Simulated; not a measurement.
# TePd (P6_3/mmc): notebook

One crystal, TePd, is run at these levels: BLYP+D3(BJ), BLYP+D4, PBE; tasks: relaxation of cell and atoms, single point.

Everything below comes from runs of the program. Logs are shortened: lines on timing, memory, paths and dates and some standing lists are left out, and cuts for length are marked.

## Step 1: The crystal as given

It takes space group P6_3/mmc (No. 194, hexagonal). The conventional cell has a = 4.152 Å, b = 4.152 Å, c = 5.672 Å, α = 90.00°, β = 90.00°, γ = 120.00°. Te (site symmetry -6m2) has 6 Pd at 2.79 Å as nearest neighbours. Pd (site symmetry -3m) is surrounded by 6 Te at 2.79 Å and 2 Pd at 2.84 Å.

## Step 2: Relaxation of cell and atoms, BLYP+D3(BJ)

input.yaml reads:

```yaml
crystal:
  lattice:
    - [4.1521, 0.0, 0.0]
    - [-2.07605, 3.5958240791, 0.0]
    - [0.0, 0.0, 5.6719]
  atoms:
    - { symbol: Te, position: [0.6666666667, 0.3333333333, 0.75] }
    - { symbol: Te, position: [0.3333333333, 0.6666666667, 0.25] }
    - { symbol: Pd, position: [0.0, 0.0, 0.5] }
    - { symbol: Pd, position: [0.0, 0.0, 0.0] }
hamiltonian:
  xc: blyp
  pseudopotentials: { kind: paw }
  dispersion: d3bj
kpoints:
  mp_grid: { grid: [7, 7, 5] }
scf:
  occupations: { method: fermi_dirac, width: 0.05 }
output:
  forces: true
  stress: true
  write_density: true
  write_potential: true
  elf: true
  volumetric_format: npy
relax:
  f_tol: 0.01
  max_steps: 40
  cell: { stress_tol: 0.05 }
```

Potentials or basis: built-in PAW.

Launch:

```
$ dft run input.yaml --threads 2 --pin off --max-ram 5632MiB --backend cpu --events-out ev --progress --plain --runs-dir out
```

Log:

```text
Warning: RAYON_NUM_THREADS=2 ignored (pool sized by the plan → 2); use --threads N
Engine: dft, x86_64-unknown-linux-gnu
Pseudopotentials: kind: paw
Pseudopotential: Te, paw, valence charge 16, recommended cutoff 420 eV (normal), Te.paw
Pseudopotential: Pd, paw, valence charge 18, recommended cutoff 420 eV (normal), Pd.paw
Functional definition: BLYP
  parameter beta = 0.0042
  parameter a = 0.04918
  parameter b = 0.132
  parameter c = 0.2533
  parameter d = 0.349
  exchange = b88_x(beta = beta)
  correlation = lyp_c(a = a, b = b, c = c, d = d)
Crystal: 4 atoms, lattice volume = 84.683 Å³
Basis set: ecut = 420 eV, 1645 PW (Γ), exchange–correlation on 60×60×80 points (8 copies of the dense FFT grid, shifted against one another)
Bands: 41, of which v1, the nominal top of the filled ones, is band 34 counted from 1 (33 counted from 0)
Symmetry: 24 space group operations
Space group: P63/mmc (ITA 194), of the structure as read, at distance tolerance 4.4e-5 Å
k-points: 24 of 245
Non-local potential: Te, projectors of the file, l = 0: 2, l = 1: 2, l = 2: 2, l = 3: 2
Non-local potential: Pd, projectors of the file, l = 0: 2, l = 1: 2, l = 2: 2, l = 3: 1
PAW form: soft (Blöchl's): semilocal exchange-correlation on the pseudo side does not see the compensation charge
PAW frozen core: Te, regenerated for the run's functional, and the local potential with it (the file was generated under x = pbe(κ = 0.804, μ = 0.2195149727645171), c = pbe(β = 0.06672455060314922))
PAW frozen core: Pd, regenerated for the run's functional, and the local potential with it (the file was generated under x = pbe(κ = 0.804, μ = 0.2195149727645171), c = pbe(β = 0.06672455060314922))
PAW one-centre angular grid: Te, 590 points (default); XC on 64 Gauss nodes
PAW one-centre angular grid: Pd, 590 points (default); XC on 64 Gauss nodes
Initial density: superposition of atomic densities (neutral atoms: chi_scale 0, normalization atom), corrected by the library's trained network
Initial wavefunctions: pseudopotential atomic-orbital guess
Functional: x = b88, c = lyp
SCF iter   1: F=—  HF=-27975.650203 eV  |F-HF|=—  |Δ(HF+E_count)|=         —  Δρ=7.01e-3  dr2=4.06e-2  ethr=1.77e-3  ⟨swp⟩=6.4  Hψ=3947  notcnv=0  defer=5
preconditioner: auto → LDOS  [insulator: Δε(μ)=0.154 eV  Ē_g=8.814 eV  σ=0.050 eV  W_gap=0.65  n_scr=22 (ndim 8)  ℏωp=22.8 eV  f_vac=0.021  D(μ)=2.01/eV (n_scr^D=20)  ε∞_Penn≈7.7  β→1.0]
SCF iter   2: F=—  HF=-27975.641307 eV  |F-HF|=—  |Δ(HF+E_count)|=   8.90e-3  Δρ=4.00e-3  dr2=1.11e-2  ethr=5.97e-5  ⟨swp⟩=2.0  Hψ=1698  notcnv=0  defer=27
SCF iter   3: F=—  HF=-27975.639643 eV  |F-HF|=—  |Δ(HF+E_count)|=   1.66e-3  Δρ=1.62e-3  dr2=1.85e-3  ethr=1.63e-5  ⟨swp⟩=2.3  Hψ=1865  notcnv=0  defer=27
SCF iter   4: F=—  HF=-27975.639191 eV  |F-HF|=—  |Δ(HF+E_count)|=   4.52e-4  Δρ=4.69e-4  dr2=1.66e-4  ethr=2.71e-6  ⟨swp⟩=2.3  Hψ=1448  notcnv=0  defer=27
SCF iter   5: F=—  HF=-27975.639147 eV  |F-HF|=—  |Δ(HF+E_count)|=   4.45e-5  Δρ=8.45e-5  dr2=5.47e-6  ethr=2.44e-7  ⟨swp⟩=2.0  Hψ=1258  notcnv=0  defer=27
SCF iter   6: F=—  HF=-27975.639144 eV  |F-HF|=—  |Δ(HF+E_count)|=   2.44e-6  Δρ=7.74e-6  dr2=3.54e-8  ethr=1.47e-10  ⟨swp⟩=7.8  Hψ=6924  notcnv=0
SCF iter   7: F=-27975.639144 eV  HF=-27975.639144 eV  |F-HF|=4.84e-10  |Δ(HF+E_count)|=   1.79e-9  Δρ=9.18e-7  dr2=8.58e-10  ethr=5.20e-11  ⟨swp⟩=6.0  Hψ=5909  notcnv=0
SCF 1 converged in 7 iterations: F = -27975.639144 eV  dr2 = 8.58e-10
relax step   1: F+E_penalty+E_count = -27975.63914419 eV  Δ(F+E_penalty+E_count) = +0.000e0 eV  max|allowed force component| = 4.915e-18 eV/Å  Δτ_max = 0.0000 Å  P = +1.505 GPa  Ω = 84.683 Å³  (7 SCF iters, dr2 threshold 1.00e-7 eV, accepted)
Crystal: 4 atoms, lattice volume = 87.685 Å³
Basis set: ecut = 420 eV, 1669 PW (Γ), exchange–correlation on 60×60×80 points (8 copies of the dense FFT grid, shifted against one another)
Initial density: handed on by an earlier stage of this run
Initial wavefunctions: those handed on with the density
iter 1 solved again at ethr=2.33e-5 eV; its pass at ethr=3.10e-3 eV (dr2=1.59e-2 eV) is discarded
[... 26 lines left out ...]
SCF iter   3: F=—  HF=-27975.645640 eV  |F-HF|=—  |Δ(HF+E_count)|=   9.93e-8  Δρ=2.37e-5  dr2=3.80e-7  ethr=1.83e-9  ⟨swp⟩=2.0  Hψ=1770  notcnv=0
SCF iter   4: F=-27975.645640 eV  HF=-27975.645640 eV  |F-HF|=1.72e-8  |Δ(HF+E_count)|=   9.81e-8  Δρ=5.37e-6  dr2=2.05e-8  ethr=2.28e-10  ⟨swp⟩=8.4  Hψ=5967  notcnv=0
SCF 4 converged in 4 iterations: F = -27975.645640 eV  dr2 = 2.05e-8
relax step   4: F+E_penalty+E_count = -27975.64563994 eV  Δ(F+E_penalty+E_count) = -1.636e-4 eV  max|allowed force component| = 4.626e-18 eV/Å  Δτ_max = 0.0000 Å  P = -0.006 GPa  Ω = 85.877 Å³  energy of the carried Pulay correction = -3.535e-4 eV  (4 SCF iters, dr2 threshold 1.55e-7 eV, accepted)
Initial wavefunctions: pseudopotential atomic-orbital guess (no wavefunctions were taken with the density)
iter 1 solved again at ethr=2.08e-8 eV; its pass at ethr=3.10e-3 eV (dr2=1.42e-5 eV) is discarded
SCF iter   1: F=—  HF=-27975.645538 eV  |F-HF|=—  |Δ(HF+E_count)|=         —  Δρ=1.66e-4  dr2=5.60e-7  ethr=2.08e-8  ⟨swp⟩=4.0  Hψ=7110  notcnv=0
preconditioner: auto → LDOS  [insulator: Δε(μ)=0.151 eV  Ē_g=8.706 eV  σ=0.050 eV  W_gap=0.63  n_scr=22 (ndim 8)  ℏωp=22.7 eV  f_vac=0.024  D(μ)=2.00/eV (n_scr^D=8)  ε∞_Penn≈7.8  β→1.0]
SCF iter   2: F=—  HF=-27975.645988 eV  |F-HF|=—  |Δ(HF+E_count)|=   4.50e-4  Δρ=5.20e-6  dr2=1.22e-8  ethr=8.23e-10  ⟨swp⟩=2.0  Hψ=1568  notcnv=0
SCF iter   3: F=—  HF=-27975.645988 eV  |F-HF|=—  |Δ(HF+E_count)|=   7.00e-9  Δρ=2.38e-6  dr2=3.86e-9  ethr=1.79e-11  ⟨swp⟩=2.2  Hψ=1777  notcnv=0
SCF iter   4: F=—  HF=-27975.645988 eV  |F-HF|=—  |Δ(HF+E_count)|=  2.51e-10  Δρ=5.06e-7  dr2=1.84e-10  ethr=5.68e-12  ⟨swp⟩=2.0  Hψ=1605  notcnv=0
SCF iter   5: F=-27975.645988 eV  HF=-27975.645988 eV  |F-HF|=0.00e0  |Δ(HF+E_count)|=  5.82e-11  Δρ=1.01e-7  dr2=6.41e-12  ethr=1.00e-12  ⟨swp⟩=7.4  Hψ=4869  notcnv=0
SCF 5 converged in 5 iterations: F = -27975.645988 eV  dr2 = 6.41e-12
relax step   5: F+E_penalty+E_count = -27975.64598782 eV  Δ(F+E_penalty+E_count) = -3.479e-4 eV  max|allowed force component| = 3.686e-18 eV/Å  Δτ_max = 0.0000 Å  P = -0.009 GPa  Ω = 85.877 Å³  stress off target by 2.42e-2 GPa  SCF on the basis re-selected at this cell (its energy is not comparable with the rows above)  (5 SCF iters)
basis re-selected at this cell: Δ(F+E_penalty+E_count) = -3.479e-4 eV, ΔP = -0.003 GPa vs the last step (what re-selecting the basis moved, of the pressure what is left beyond the Pulay correction that the steps carried, after the strain that the cell walked since its last selection, with what the two solves' SCF thresholds leave and, on support functions, any second-order correction that the steps lacked; it is no measure of the basis error at this ecutwfc). This SCF's stress stands 2.42e-2 GPa from its target on what of the cell is left free (relax.cell.stress_tol is 5.00e-2 GPa) and its largest allowed force component is 3.69e-18 eV/Å (relax.f_tol is 1.00e-2 eV/Å): within both
SCF converged after 5 iterations
Free energy (F): -27975.645988 eV
Harris-Foulkes:  -27975.645988 eV  (|F-HF|=0.00e0)
Internal energy: -27975.628563 eV  (E = F + TS)
E sigma→0 (E₀):  -27975.637276 eV
Entropy (-TS):   -0.017424 eV (-4.356 meV/atom)
Fermi energy:    15.174607 eV
--- Per-component energies (eV) ---
  E_band       = -802.759716
  E_kinetic    = 1397.940560
  E_local      = -6590.025160  (includes V_loc(G=0)·N_el)
  E_nonlocal   = -191.404714
  E_hartree    = 3307.238452
  E_xc         = -578.942316
  E_vxc        = -621.647723  (∫ρ·V_xc dr)
  E_paw        = -16900.480557  (= ΣΔE_a)
  E_vpaw       = -1412.099804  (= ΣTr[D̂ρ^β])
  E_aug_tail   = 0.000002  (compensation charges beyond the density's cutoff)
  E_ewald      = -8414.839800
  E_disp       = -5.233491  (pairwise vdW)
  E_core_change = 0.118462  (= ΣΔE_core)
  E_smearing   = -0.017424  (= −TS)
  E_closure    = -0.000000  (closes the sum)
  Σ components = -27975.645988   (vs F -27975.645988, Δ=0.00e0)
--- Forces (eV/Å), atoms counted from 1 ---
  atom   1  Te     0.00000000     0.00000000     0.00000000
  atom   2  Te    -0.00000000    -0.00000000    -0.00000000
  atom   3  Pd     0.00000000    -0.00000000     0.00000000
  atom   4  Pd     0.00000000     0.00000000     0.00000000
  max |Σ_I F_I| component: 5.78e-19 eV/Å
--- Stress (GPa, compression-positive) ---
       -0.024195       0.000000      -0.000000
        0.000000      -0.024195      -0.000000
       -0.000000      -0.000000       0.021679
  P = ⅓ Tr σ = -0.0089 GPa (-0.089 kbar)
--- Band table (eV; the first three rows and the last of 24) ---
  k-point 0: bands = ["-69.4694", "-69.4589", "-35.2698", "-35.2321", "-35.2321", "-35.2185", "-35.2185", "-35.1275", "-22.3347", "-22.3347", "-22.3329", "-22.3329", "-22.3284", "-22.3284", "-22.3180", "-22.3180", "-22.3172", "-22.3171", "1.7444", "3.9372", "8.7841", "9.8283", "9.8283", "10.7777", "11.5570", "11.5570", "11.9645", "11.9645", "12.9281", "12.9281", "14.0713", "14.0713", "14.7590", "15.5060", "16.8777", "16.8777", "17.8563", "18.3864", "20.5649", "20.5649", "23.3460"]
  k-point 1: bands = ["-69.4684", "-69.4599", "-35.2563", "-35.2308", "-35.2308", "-35.2198", "-35.2198", "-35.1412", "-22.3346", "-22.3346", "-22.3333", "-22.3333", "-22.3272", "-22.3272", "-22.3189", "-22.3189", "-22.3172", "-22.3171", "1.8900", "3.6084", "9.2959", "9.9628", "9.9628", "10.9314", "11.6226", "11.6226", "11.6509", "11.6509", "12.6541", "12.6541", "14.2942", "14.6292", "14.6292", "14.6523", "16.7352", "16.7352", "18.3278", "19.1145", "20.6505", "20.6505", "22.6056"]
  k-point 2: bands = ["-69.4658", "-69.4625", "-35.2274", "-35.2274", "-35.2232", "-35.2232", "-35.2209", "-35.1769", "-22.3344", "-22.3344", "-22.3340", "-22.3340", "-22.3244", "-22.3244", "-22.3214", "-22.3214", "-22.3172", "-22.3172", "2.3095", "2.9384", "10.3534", "10.3534", "10.4096", "10.9526", "10.9526", "11.1212", "11.9104", "11.9104", "12.2714", "12.2714", "13.4664", "13.4937", "15.5309", "15.5309", "16.2847", "16.2847", "19.3134", "19.8854", "20.9631", "20.9631", "21.6147"]
  k-point 23: bands = ["-69.4657", "-69.4625", "-35.2289", "-35.2284", "-35.2246", "-35.2242", "-35.2207", "-35.1768", "-22.3334", "-22.3330", "-22.3326", "-22.3320", "-22.3256", "-22.3248", "-22.3243", "-22.3216", "-22.3146", "-22.3146", "3.3146", "3.3950", "9.3964", "9.5727", "10.0579", "10.5342", "10.8633", "11.1629", "11.9166", "12.2051", "12.2622", "12.4840", "12.6850", "12.8453", "13.1982", "13.5048", "16.4381", "17.0072", "19.9701", "20.2305", "21.0688", "21.4147", "22.9014"]
--- Relaxed structure (4 steps of the walk, 3 accepted, 1 SCFs on fresh bases) ---
  F+E_penalty+E_count = -27975.64598782 eV   max|allowed force component| = 3.686e-18 eV/Å   (the final SCF, on the basis selected at the relaxed cell)
  cell:  # Å, volume = 85.8775 Å³
    - [4.157629387534281, 0.0, 4.8560008465465664e-34]
    - [-2.0788146937671406, 3.6006126691254234, -8.509678880577586e-35]
    - [6.2188601554068e-34, 2.4875440621627196e-34, 5.736632856224437]
  atoms:
    - { symbol: Te, position: [0.6666666666666665, 0.33333333333333326, 0.7499999999999999] }
    - { symbol: Te, position: [0.33333333333333326, 0.6666666666666666, 0.24999999999999997] }
    - { symbol: Pd, position: [2.874629975105871e-34, 2.8942025778836893e-35, 0.49999999999999994] }
    - { symbol: Pd, position: [3.0582352037006394e-34, 2.8942025778836893e-35, -5.739409525691898e-36] }
```

It took 3.8 s on 2 threads of AMD EPYC 9R45 (Zen 5), shared host; peak memory 0.48 GiB.

What came out:

```yaml
Free_energy: -27975.6460 eV
Relaxed_volume: 21.47 Å³/atom
Relaxed_cell: a = 4.158 Å, b = 4.158 Å, c = 5.737 Å, α = 90.00°, β = 90.00°, γ = 120.00°
Space_group_after_relaxing_to_0.05_Å: P6_3/mmc (No. 194)
Energy_gained_by_relaxing: 1.7 meV/atom
Ionic_steps: 4
Pressure_after_relaxing: 0.0 GPa
Band_gap_on_the_k_mesh: none (metal or under the smearing width)
```

The path:
```
step  energy change (eV)  largest force (eV/Å)  volume (Å³)
   1              0.0000                0.0000        84.68
   2             -0.0063                0.0000        85.80
   3             -0.0065                0.0000        85.88
   4             -0.0068                0.0000        85.88
```

Final structure:
```
Te Pd
1.0
     4.15763    0.00000    0.00000
    -2.07881    3.60061    0.00000
     0.00000    0.00000    5.73663
Te Pd
2 2
Direct
  0.66667 0.33333 0.75000
  0.33333 0.66667 0.25000
  0.00000 0.00000 0.50000
  0.00000 0.00000 0.00000
```

Levels at points of the mesh, in eV from the Fermi level:
| k point | band 30 | band 31 | band 32 | band 33 | band 34 | band 35 | band 36 | band 37 | band 38 | band 39 |
| --- | --- | --- | --- | --- | --- | --- | --- | --- | --- | --- |
| (0.00, 0.00, 0.00) | -2.25 | -1.10 | -1.10 | -0.42 | 0.33 | 1.70 | 1.70 | 2.68 | 3.21 | 5.39 |

Caveat: the plane-wave basis is chosen anew once the cell has moved, so the energies of steps on either side of that aren't comparable; pairwise dispersion overbinds metals, which lowers pressure and volume; the PAW data sets come from PBE, with cores solved anew for the run's functional, which leaves a small shift of forces and pressure. Zero-point motion and thermal expansion aren't in these numbers.

[end of part 1 of 2]
